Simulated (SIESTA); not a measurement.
Crystal: CrAgO2.

```xyz
4
Lattice="1.4925 0.8617 6.1700 -1.4925 0.8617 6.1700 0.0000 -1.7234 6.1700" Properties=species:S:1:pos:R:3 pbc="T T T"
Ag    0.0000    0.0000    0.0000
Cr    0.0000    0.0000    9.2550
O     0.0000    0.0000   16.4387
O     0.0000    0.0000    2.0713
```

```yaml
Program: SIESTA 5.4.2
Task: single point
Functional: PBE
Potentials_or_basis: PseudoDojo 0.4 standard (PBE files)
Basis: DZP (energy shift 0.003 Ry; two zetas on semicore shells)
Grid_cutoff: 800 Ry
Energy_shift: 0.003 Ry
k_mesh: 10 × 10 × 10
Occupations: fermi-dirac, width 0.05 eV
Spin: collinear spin, ferromagnetic start
Starting_moments: "[0.0, 3.0, 0.0, 0.0] μB"
```

On this cell: pressure 5.4 GPa; largest force 0.687 eV/Å; net moment 3.00 μB per cell; site moments Ag +0.04; Cr +3.05; O -0.04 μB; band gap on the k mesh 0.68 eV, indirect (least direct gap 0.96 eV).

The same run follows on a disturbed copy (atoms moved at random, drawn with an rms of 0.05 Å):

```
Ag Cr O
1.0
     1.49250    0.86170    6.17000
    -1.49250    0.86170    6.17000
     0.00000   -1.72339    6.17000
Ag Cr O
1 1 2
Direct
  0.01574 0.97568 0.00447
  0.49167 0.49621 0.51005
  0.88017 0.89371 0.89005
  0.10871 0.11381 0.10817
```

Question: What does the disturbed cell give?

Answer: The energy moves by +8.9 meV/atom; pressure 5.2 GPa; largest force 1.095 eV/Å; net moment 3.00 μB per cell; site moments Ag +0.03; Cr +3.05; O -0.04 μB; band gap on the k mesh 0.75 eV, indirect (least direct gap 0.96 eV).

Forces on the atoms (eV/Å):
```
Ag  -0.074  0.028  0.224
Cr  -0.143  0.414 -0.120
O    0.176 -0.163 -1.069
O    0.041 -0.280  0.964
```

Stress tensor (GPa, compression positive):
```
 2.94 -0.19  0.53
-0.19  3.31  0.41
 0.53  0.41  9.24
```

Caveats: short orbitals over semicore shells can move pressures by several GPa; the basis of atomic orbitals isn't converged, which shifts pressures, moduli and gaps; a cell with one magnetic atom can't hold antiferromagnetic order, which such compounds often take.

A k mesh can miss the band edges.

Two timed runs behind this (PBE single point; inputs of 4 atoms) needed 13 min of wall time each, on one thread of Arm Neoverse V2. Launch command: `siesta < CrAgO2.fdf > CrAgO2.out 2>&1`. The hosts were shared with other jobs.
